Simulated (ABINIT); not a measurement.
The system is BaO.

```
Ba O
1.0
     0.00000    2.75000    2.75000
     2.75000    0.00000    2.75000
     2.75000    2.75000    0.00000
Ba O
1 1
Cartesian
  0.0000 0.0000 0.0000
  2.7500 2.7500 2.7500
```

Base run:

```yaml
Program: ABINIT 10.8.3 (patched build)
Functional: PBE
Potentials_or_basis: JTH PAW PBE v2.0
Cutoff: 626 eV
k_mesh: 8 × 8 × 8
Occupations: fermi-dirac, width 0.05 eV
Spin: no spin polarisation
```

Its results: band gap on the k mesh 1.92 eV, direct; pressure 4.4 GPa.

The run is repeated on the same cell with these changes: functional from PBE to PBEsol. What comes out?

Band gap on the k mesh 1.81 eV, direct; pressure 1.0 GPa.

PBEsol binds more tightly than PBE, so the same cell stands under less pressure.

Caveats: this set's barium file shifts pressures by 1.5 GPa and gaps by 0.1 eV against other sets; spin-orbit coupling is left out, which moves the levels of the heavy elements; the PAW data sets were made with another functional, which shifts forces and pressure a little (some runs).

Wall time of the runs with 2 atoms in the input: PBE single point, 20 s; PBEsol band structure, 64 s. They ran on one thread of Arm Neoverse V1. Launch command: `abinit run.abi > log 2>&1`. Each time covers all that its run computed. The hosts were shared with other jobs.
